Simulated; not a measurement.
# LaH4S2NO8: a ladder of calculations

Cell of run 1: a computed structure from the Materials Project (it need not be an observed phase), atoms as given.

```cif
data_LaH4S2NO8
_symmetry_space_group_name_H-M 'P2_1/m'
_symmetry_Int_Tables_number 11
_cell_length_a 7.1701
_cell_length_b 5.5497
_cell_length_c 9.3553
_cell_angle_alpha 90.000
_cell_angle_beta 98.549
_cell_angle_gamma 90.000
loop_
_atom_site_label
_atom_site_type_symbol
_atom_site_symmetry_multiplicity
_atom_site_Wyckoff_symbol
_atom_site_fract_x
_atom_site_fract_y
_atom_site_fract_z
La La 2 e 0.8022 0.2500 0.7239
H3 H 2 e 0.8300 0.2500 0.1974
H4 H 4 f 0.6238 0.3996 0.1465
H6 H 2 e 0.3427 0.7500 0.6958
S11 S 2 e 0.2761 0.2500 0.5659
S12 S 2 e 0.1887 0.2500 0.0732
N N 2 e 0.3154 0.7500 0.8006
O17 O 2 e 0.9344 0.7500 0.0675
O18 O 2 e 0.9002 0.7500 0.3685
O19 O 2 e 0.4405 0.2500 0.6837
O20 O 4 f 0.7182 0.5294 0.5233
O21 O 4 f 0.3101 0.0296 0.0875
O24 O 2 e 0.0775 0.2500 0.1975
```

One atom of each set is listed.

All runs are DFT with the program (plane waves and PAW, scalar-relativistic unless spin–orbit coupling is named, Γ-centred meshes, Fermi–Dirac smearing where given) in this cell.

Run 1: PBE, atoms as given; 420 eV, 3×4×3 k-points, smearing 0.02 eV.
Run 2: r2SCAN, atoms as given; 500 eV, 3×4×3 k-points, smearing 0.02 eV.
Run 3: PBE, atoms as given; 550 eV, 3×4×3 k-points, smearing 0.02 eV.

```csv
run,La V_zz (η),O19 V_zz (η),O21 V_zz (η),O24 V_zz (η)
1,10.45 (0.68),13.73 (0.03),12.90 (0.17),12.98 (0.18)
2,11.01 (0.66),14.17 (0.03),13.42 (0.16),13.50 (0.17)
3,?,?,?,?
```

V_zz in 10²¹ V/m²; 4 of the 13 sets of like atoms are followed.

(1) Estimate the row of run 3.

## Answers

(1) La: 10.44 (0.68); O19: 13.75 (0.03); O21: 12.91 (0.18); O24: 13.00 (0.18). It lies nearest to run 1, from whose tensors on these sites it differs by 0.02 at most (largest principal value of the difference). Taken one at a time, the functional (r2SCAN with its higher cutoff) moves the tensors on these sites by up to 0.56 (largest principal value of the change, on La), the cutoff by 0.02.

Without spin–orbit coupling (the program notes it for La) the gradients can shift by some per cent, and by up to a factor of two, as the program warns. In runs 1, 2, 3 the atoms aren't at the calculated equilibrium (largest force 0.26, 0.53, 0.26 eV/Å).

Timing: 3 timed runs behind this (inputs of 32 atoms) took 92 s to 2.8 min of wall time each, on one thread of Arm Neoverse V1. Launch command: `dft run input.yaml --threads 1 --pin off --max-ram 2560MiB --backend cpu --events-out ev --progress --plain --runs-dir out`. The hosts were shared, so the times are rough. The program was a development build.
